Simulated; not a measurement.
# TaS2 (P6_3/mmc): probes of nuclei, edges and cores, part 2 of 2

Aim: for TaS2 (P6_3/mmc) in the cell below, make these runs: field gradients and densities at the nuclei; the cell as listed in the source, atoms relaxed.

DFT PBE, scalar-relativistic, plane waves, PAW. Earlier steps stand in the parts before. The runs add the D3(BJ) dispersion term to the functional named.

## Step 3: The cell as listed in the source

The input, input.yaml:

```yaml
crystal:
  lattice:
    - [3.314, 0.0, 0.0]
    - [-1.657, 2.8700081881, 0.0]
    - [0.0, 0.0, 12.097]
  atoms:
    - { symbol: Ta, position: [0.0, 0.0, 0.25] }
    - { symbol: Ta, position: [0.0, 0.0, 0.75] }
    - { symbol: S, position: [0.3333333333, 0.6666666667, 0.1164828735] }
    - { symbol: S, position: [0.6666666667, 0.3333333333, 0.6164828735] }
    - { symbol: S, position: [0.3333333333, 0.6666666667, 0.3835171265] }
    - { symbol: S, position: [0.6666666667, 0.3333333333, 0.8835171265] }
basis:
  ecutwfc: 420
  ecutrho_ratio: 4
kpoints:
  mp_grid: { grid: [10, 10, 4] }
hamiltonian:
  xc: pbe
  dispersion: d3bj
scf:
  occupations: { method: gaussian, width: 0.05 }
output:
  forces: true
  stress: true
  eigenvalues: true
  populations: true
  efg:
    contact_densities: true
    quadrupole_moments_barn: { S: -0.0694, Ta: 3.17 }
relax:
  f_tol: 0.01
  max_steps: 40
```

On the command line:

```
$ dft run input.yaml --threads 4 --pin off --max-ram 10240MiB --backend cpu --events-out ev --progress --plain --runs-dir out
```

The log of the run:

```text
Warning: output.stress: scf.convergence.dr2_threshold = 1e-7 eV (the SCF's general default) is looser than the 6e-10 eV advised for a printed stress (1e-10 eV for each atom of the cell: 6). What an SCF threshold leaves in a stress goes as its square root, and in the free energy as the threshold itself, and one threshold admits the most on a small cell: of the crystals measured, under no hybrid functional and no lock of the moments, on runs that ended without the residual-converged pass, on stresses that held no estimate of that error, the worst erred by over 100 MPa in a component at 1e-7 eV an atom and by under 5 at 1e-10. Every solve of this run answers to scf.convergence.dr2_threshold, and the tensor of one is reported: a single SCF on the reported geometry and on this run's grids (its basis.xc_grid and basis.ecutrho_ratio typed), with scf.convergence.dr2_threshold at 6e-10 eV or tighter, prints it and tightens no other solve. Else set scf.convergence.dr2_threshold to 6e-10 eV or tighter. The threshold is an SCF's pass mark: one that does not reach it within its budget of iterations ends unconverged, or closes short of it on a stop that the run arms, and scf.convergence.dr2_threshold's page says what that costs each kind of run
Warning: RAYON_NUM_THREADS=4 ignored (pool sized by the plan → 4); use --threads N
Ta: output.efg is read without spin–orbit coupling, which moves field gradients at and beside such atoms by some per cent and up to a factor of two; PAW files take it under magnetization.noncollinear and magnetization.spin_orbit
Engine: dft, x86_64-unknown-linux-gnu
Pseudopotentials: kind: paw
Pseudopotential: Ta, paw, valence charge 13, recommended cutoff 420 eV (normal), Ta.paw
Pseudopotential: S, paw, valence charge 6, recommended cutoff 420 eV (normal), S.paw
Functional definition: PBE
  parameter kappa = 0.804
  parameter beta = 0.06672455060314922
  exchange = pbe_x(kappa = kappa, mu = beta*pi^2/3)
  correlation = pbe_c(beta = beta)
Crystal: 6 atoms, lattice volume = 115.057 Å³
Basis set: ecut = 420 eV, 2261 PW (Γ), exchange–correlation on 48×48×162 points (8 copies of the dense FFT grid, shifted against one another)
Bands: 31, of which v1, the nominal top of the filled ones, is band 25 counted from 1 (24 counted from 0)
Symmetry: 24 space group operations
Space group: P63/mmc (ITA 194), of the structure as read, at distance tolerance 4.9e-5 Å
k-points: 42 of 400
Non-local potential: Ta, projectors of the file, l = 0: 3, l = 1: 2, l = 2: 2, l = 3: 1
Non-local potential: S, projectors of the file, l = 0: 2, l = 1: 2, l = 2: 2
PAW form: soft (Blöchl's): semilocal exchange-correlation on the pseudo side does not see the compensation charge
PAW one-centre angular grid: Ta, 590 points (default); XC on 64 Gauss nodes
PAW one-centre angular grid: S, 110 points (default); XC on 64 Gauss nodes
Initial density: superposition of atomic densities (neutral atoms: chi_scale 0, normalization atom), corrected by the library's trained network
Initial wavefunctions: pseudopotential atomic-orbital guess
Functional: x = pbe(κ = 0.804, μ = 0.2195149727645171), c = pbe(β = 0.06672455060314922)
SCF iter   1: F=—  HF=-23481.393172 eV  |F-HF|=—  |Δ(HF+E_count)|=         —  Δρ=3.37e-3  dr2=5.55e-3  ethr=1.77e-3  ⟨swp⟩=6.0  Hψ=5872  notcnv=0  defer=5
preconditioner: auto → Kerker (q_TF=auto, 2.374 Å⁻¹)  [metal: Δε(μ)=0.010 eV  Ē_g=8.085 eV  σ=0.050 eV  W_gap=0.12  n_scr=26 (ndim 8)  ℏωp=20.2 eV  f_vac=0.005  D(μ)=5.83/eV (n_scr^D=64)]
SCF iter   2: F=—  HF=-23481.399059 eV  |F-HF|=—  |Δ(HF+E_count)|=   5.89e-3  Δρ=1.98e-3  dr2=1.99e-3  ethr=1.11e-5  ⟨swp⟩=2.2  Hψ=2405  notcnv=0  defer=27
SCF iter   3: F=—  HF=-23481.402809 eV  |F-HF|=—  |Δ(HF+E_count)|=   3.75e-3  Δρ=1.86e-4  dr2=1.41e-4  ethr=3.98e-6  ⟨swp⟩=2.0  Hψ=1938  notcnv=0  defer=27
SCF iter   4: F=—  HF=-23481.402811 eV  |F-HF|=—  |Δ(HF+E_count)|=   1.51e-6  Δρ=8.84e-5  dr2=3.76e-5  ethr=2.83e-7  ⟨swp⟩=2.0  Hψ=1717  notcnv=0  defer=27
iter 5 did not close the SCF: its close was put off for the readings that it lacked (scf_convergence_deferred on its scf_iter line)
SCF iter   5: F=-23481.402808 eV  HF=-23481.402808 eV  |F-HF|=5.70e-7  |Δ(HF+E_count)|=   2.70e-6  Δρ=2.54e-5  dr2=1.94e-6  ethr=7.52e-8  ⟨swp⟩=2.0  Hψ=1746  notcnv=0  defer=27
SCF iter   6: F=-23481.402809 eV  HF=-23481.402809 eV  |F-HF|=1.01e-7  |Δ(HF+E_count)|=   1.35e-6  Δρ=6.30e-6  dr2=6.02e-8  ethr=3.87e-9  ⟨swp⟩=7.4  Hψ=5489  notcnv=0
SCF 1 converged in 6 iterations: F = -23481.402809 eV  dr2 = 6.02e-8
relax step   1: F+E_penalty+E_count = -23481.40280929 eV  Δ(F+E_penalty+E_count) = +0.000e0 eV  max|allowed force component| = 8.230e-1 eV/Å  Δτ_max = 0.0000 Å  (6 SCF iters, dr2 threshold 2.50e-6 eV, accepted)
Initial density: handed on by an earlier stage of this run
Initial wavefunctions: those handed on with the density
iter 1 solved again at ethr=7.08e-5 eV; its pass at ethr=3.10e-3 eV (dr2=3.54e-2 eV) is discarded
SCF iter   1: F=—  HF=-23481.402036 eV  |F-HF|=—  |Δ(HF+E_count)|=         —  Δρ=5.91e-3  dr2=3.56e-2  ethr=7.08e-5  ⟨swp⟩=2.1  Hψ=5276  notcnv=0  defer=57
preconditioner: auto → LDOS  [metal: Δε(μ)=0.007 eV  Ē_g=8.338 eV  σ=0.050 eV  W_gap=0.08  n_scr=26 (ndim 8)  ℏωp=20.2 eV  f_vac=0.016  D(μ)=7.18/eV (n_scr^D=66)  β→1.0]
SCF iter   2: F=—  HF=-23481.391461 eV  |F-HF|=—  |Δ(HF+E_count)|=   1.06e-2  Δρ=1.96e-3  dr2=3.42e-3  ethr=7.08e-5  ⟨swp⟩=2.0  Hψ=2157  notcnv=0  defer=57
SCF iter   3: F=—  HF=-23481.391513 eV  |F-HF|=—  |Δ(HF+E_count)|=   5.18e-5  Δρ=6.59e-4  dr2=6.59e-4  ethr=6.83e-6  ⟨swp⟩=2.0  Hψ=1965  notcnv=0  defer=57
SCF iter   4: F=—  HF=-23481.391419 eV  |F-HF|=—  |Δ(HF+E_count)|=   9.35e-5  Δρ=2.35e-4  dr2=5.55e-5  ethr=1.32e-6  ⟨swp⟩=2.0  Hψ=1911  notcnv=0  defer=57
SCF iter   5: F=-23481.391442 eV  HF=-23481.391438 eV  |F-HF|=4.38e-6  |Δ(HF+E_count)|=   1.87e-5  Δρ=8.95e-5  dr2=5.86e-6  ethr=8.47e-8  ⟨swp⟩=10.7  Hψ=6002  notcnv=0
SCF 2 converged in 5 iterations: F = -23481.391442 eV  dr2 = 5.86e-6
relax step   2: F+E_penalty+E_count = -23481.39144210 eV  Δ(F+E_penalty+E_count) = +1.137e-2 eV  max|allowed force component| = 9.333e-1 eV/Å  Δτ_max = 0.0971 Å  (5 SCF iters, dr2 threshold 4.23e-5 eV, rejected (line search))
SCF iter   1: F=—  HF=-23481.485375 eV  |F-HF|=—  |Δ(HF+E_count)|=         —  Δρ=3.04e-3  dr2=9.53e-3  ethr=1.87e-4  ⟨swp⟩=5.0  Hψ=3935  notcnv=0  defer=56
preconditioner: auto → Kerker (q_TF=auto, 2.374 Å⁻¹)  [metal: Δε(μ)=0.034 eV  Ē_g=8.225 eV  σ=0.050 eV  W_gap=0.37  n_scr=26 (ndim 8)  ℏωp=20.2 eV  f_vac=0.009  D(μ)=6.67/eV (n_scr^D=66)]
SCF iter   2: F=—  HF=-23481.483647 eV  |F-HF|=—  |Δ(HF+E_count)|=   1.73e-3  Δρ=1.81e-3  dr2=3.90e-3  ethr=1.91e-5  ⟨swp⟩=1.0  Hψ=1638  notcnv=0  defer=56
SCF iter   3: F=—  HF=-23481.482549 eV  |F-HF|=—  |Δ(HF+E_count)|=   1.10e-3  Δρ=3.17e-4  dr2=2.10e-4  ethr=7.80e-6  ⟨swp⟩=2.0  Hψ=1884  notcnv=0  defer=56
SCF iter   4: F=—  HF=-23481.482566 eV  |F-HF|=—  |Δ(HF+E_count)|=   1.63e-5  Δρ=7.44e-5  dr2=2.64e-5  ethr=4.21e-7  ⟨swp⟩=2.3  Hψ=1971  notcnv=0  defer=56
SCF iter   5: F=—  HF=-23481.482499 eV  |F-HF|=—  |Δ(HF+E_count)|=   6.65e-5  Δρ=2.43e-5  dr2=1.84e-6  ethr=5.28e-8  ⟨swp⟩=2.0  Hψ=1774  notcnv=0  defer=56
SCF iter   6: F=—  HF=-23481.482500 eV  |F-HF|=—  |Δ(HF+E_count)|=   6.68e-7  Δρ=7.82e-6  dr2=1.54e-7  ethr=3.68e-9  ⟨swp⟩=2.0  Hψ=1818  notcnv=0  defer=56
SCF iter   7: F=-23481.482500 eV  HF=-23481.482500 eV  |F-HF|=1.22e-8  |Δ(HF+E_count)|=   1.29e-7  Δρ=2.28e-6  dr2=6.12e-9  ethr=2.00e-10  ⟨swp⟩=11.1  Hψ=5590  notcnv=0
SCF 3 converged in 7 iterations: F = -23481.482500 eV  dr2 = 6.12e-9
relax step   3: F+E_penalty+E_count = -23481.48249993 eV  Δ(F+E_penalty+E_count) = -7.969e-2 eV  max|allowed force component| = 5.457e-3 eV/Å  Δτ_max = 0.0473 Å  (7 SCF iters, accepted)
SCF converged after 7 iterations
Free energy (F): -23481.482500 eV
Harris-Foulkes:  -23481.482500 eV  (|F-HF|=1.22e-8)
Internal energy: -23481.474193 eV  (E = F + TS)
E sigma→0 (E₀):  -23481.478346 eV
Entropy (-TS):   -0.008307 eV (-1.384 meV/atom)
Fermi energy:    9.784446 eV
--- Per-component energies (eV) ---
  E_band       = -373.661156
  E_kinetic    = 1161.324876
  E_local      = -2808.679324  (includes V_loc(G=0)·N_el)
  E_nonlocal   = 142.434872
  E_hartree    = 1068.653731
  E_xc         = -826.854595
  E_vxc        = -759.856138  (∫ρ·V_xc dr)
  E_paw        = -19194.556304  (= ΣΔE_a)
  E_vpaw       = -246.193377  (= ΣTr[D̂ρ^β])
  E_aug_tail   = 0.000330  (compensation charges beyond the density's cutoff)
  E_ewald      = -3021.349496
  E_disp       = -2.448282  (pairwise vdW)
  E_smearing   = -0.008307  (= −TS)
  E_closure    = -0.000000  (closes the sum)
  Σ components = -23481.482500   (vs F -23481.482500, Δ=0.00e0)
--- Forces (eV/Å), atoms counted from 1 ---
  atom   1  Ta    -0.00000000    -0.00000000     0.00000000
  atom   2  Ta     0.00000000     0.00000000     0.00000000
  atom   3  S     -0.00000000    -0.00000000     0.00545740
  atom   4  S      0.00000000     0.00000000     0.00545740
  atom   5  S      0.00000000    -0.00000000    -0.00545740
  atom   6  S      0.00000000     0.00000000    -0.00545740
  max |Σ_I F_I| component: 6.94e-18 eV/Å
--- Stress (GPa, compression-positive) ---
       -1.396893      -0.000000       0.000000
        0.000000      -1.396893       0.000000
        0.000000       0.000000      -1.449492
  P = ⅓ Tr σ = -1.4144 GPa (-14.144 kbar)
--- PAW observables at the nuclei: V_zz in 10²¹ V/m², potentials from the cell's mean, atoms counted from 1 ---
  atom   1  Ta V_zz =   -16.986699   η = 0.0000   by run symmetry: allowed   C_q = -1302.0349 MHz
            electrostatic potential = -14488.129603 V   contact ρ = 8154452.625006 e/Å³
  atom   2  Ta V_zz =   -16.986699   η = 0.0000   by run symmetry: allowed   C_q = -1302.0349 MHz
            electrostatic potential = -14488.129603 V   contact ρ = 8154452.625006 e/Å³
  atom   3  S  V_zz =    -3.350145   η = 0.0000   by run symmetry: allowed   C_q = +5.6218 MHz
            electrostatic potential = -1637.615213 V   contact ρ = 19769.642438 e/Å³
  atom   4  S  V_zz =    -3.350145   η = 0.0000   by run symmetry: allowed   C_q = +5.6218 MHz
            electrostatic potential = -1637.615213 V   contact ρ = 19769.642438 e/Å³
  atom   5  S  V_zz =    -3.350145   η = 0.0000   by run symmetry: allowed   C_q = +5.6218 MHz
            electrostatic potential = -1637.615213 V   contact ρ = 19769.642438 e/Å³
  atom   6  S  V_zz =    -3.350145   η = 0.0000   by run symmetry: allowed   C_q = +5.6218 MHz
            electrostatic potential = -1637.615213 V   contact ρ = 19769.642438 e/Å³
--- Band table (eV; the first three rows and the last of 42) ---
  k-point 0: bands = ["-58.1617", "-58.1617", "-24.6845", "-24.6844", "-24.5648", "-24.5648", "-24.5648", "-24.5648", "-4.4863", "-4.1999", "-3.0606", "-2.5435", "3.4952", "4.7302", "7.1187", "7.3275", "7.3275", "7.3697", "7.3697", "8.4580", "8.4580", "8.4974", "8.4974", "9.5347", "10.3522", "11.4336", "12.9334", "12.9334", "13.0375", "13.0375", "13.1544"]
  k-point 1: bands = ["-58.1617", "-58.1617", "-24.6845", "-24.6844", "-24.5648", "-24.5648", "-24.5648", "-24.5648", "-4.4531", "-4.2542", "-2.9748", "-2.6130", "3.6354", "4.4789", "7.3335", "7.3335", "7.3633", "7.3633", "7.4619", "8.4641", "8.4641", "8.4919", "8.4919", "9.0229", "10.7124", "11.3589", "12.9397", "12.9397", "13.0082", "13.0082", "13.1699"]
  k-point 2: bands = ["-58.1617", "-58.1617", "-24.6845", "-24.6845", "-24.5648", "-24.5648", "-24.5648", "-24.5648", "-4.3635", "-4.3635", "-2.7865", "-2.7865", "4.0106", "4.0106", "7.3481", "7.3481", "7.3481", "7.3481", "8.2058", "8.2058", "8.4783", "8.4783", "8.4783", "8.4783", "11.1218", "11.1218", "12.9646", "12.9646", "12.9646", "12.9646", "13.1798"]
  k-point 41: bands = ["-58.1453", "-58.1453", "-24.8176", "-24.8176", "-24.7473", "-24.7473", "-24.6159", "-24.6159", "-2.3793", "-2.3793", "-2.1658", "-2.1658", "4.7552", "4.7552", "4.8502", "4.8502", "5.9311", "5.9311", "6.3131", "6.3131", "6.9427", "6.9427", "7.9713", "7.9713", "10.3369", "10.3369", "12.4136", "12.4136", "13.7264", "13.7264", "14.7498"]
--- Relaxed structure (3 steps of the walk, 2 accepted, 0 SCFs on fresh bases) ---
  F+E_penalty+E_count = -23481.48249993 eV   max|allowed force component| = 5.457e-3 eV/Å
  atoms:
    - { symbol: Ta, position: [-9.49608133508483e-34, -2.4157937348373116e-33, 0.24999999999999997] }
    - { symbol: Ta, position: [6.465824785828042e-34, 2.3263198928062996e-33, 0.7499999999999999] }
    - { symbol: S, position: [0.33333333333333326, 0.6666666666666665, 0.12039573912495519] }
    - { symbol: S, position: [0.6666666666666665, 0.33333333333333326, 0.620395739124955] }
    - { symbol: S, position: [0.33333333333333326, 0.6666666666666665, 0.3796042608750448] }
    - { symbol: S, position: [0.6666666666666665, 0.33333333333333326, 0.8796042608750446] }
--- Löwdin populations: 6 sites ---
  site symbol       q [e]
     0     Ta     12.4293
     1     Ta     12.4293
     2      S      6.1820
     3      S      6.1820
     4      S      6.1820
     5      S      6.1820
  spilling = 0.008270 (of n_electrons = 50.000000)
```

Wall time 12 s (4 threads of Intel Xeon at 2.70GHz, shared host); peak memory 0.6 GiB.

Step by step:

```csv
step,energy from step 1 (meV/atom),largest force component (eV/Å)
1,0.0,0.823
2,1.9,0.933
3,-13.3,0.005
```

Step 1 is the start. Step 2 was tried and not accepted.

In short: volume 19.176 Å³/atom, pressure -1.41 GPa, a metal on this mesh.

```csv
site,Vzz (10²¹ V/m²),η,isotope,CQ (MHz)
Ta1,-16.987,0.00,181Ta,-1302.04
Ta2,-16.987,0.00,181Ta,-1302.04
S3,-3.350,0.00,33S,5.62
S4,-3.350,0.00,33S,5.62
S5,-3.350,0.00,33S,5.62
S6,-3.350,0.00,33S,5.62
```

## Step 4: What came out

What follows sums up all 2 parts.

| quantity | value |
| --- | --- |
| largest field gradient | -17.31 × 10²¹ V/m² at Ta1 |
| largest field gradient (listed cell) | -16.99 × 10²¹ V/m² at Ta1 |
| pressure at the listed cell | -1.4 GPa |

What this shows: At the listed cell this level shows -1.4 GPa: it wants a smaller volume, 18.44 against 19.18 Å³/atom. Spin–orbit coupling is left out, though the cell holds Ta; in elements this heavy it can shift levels and gaps by tenths of an eV.
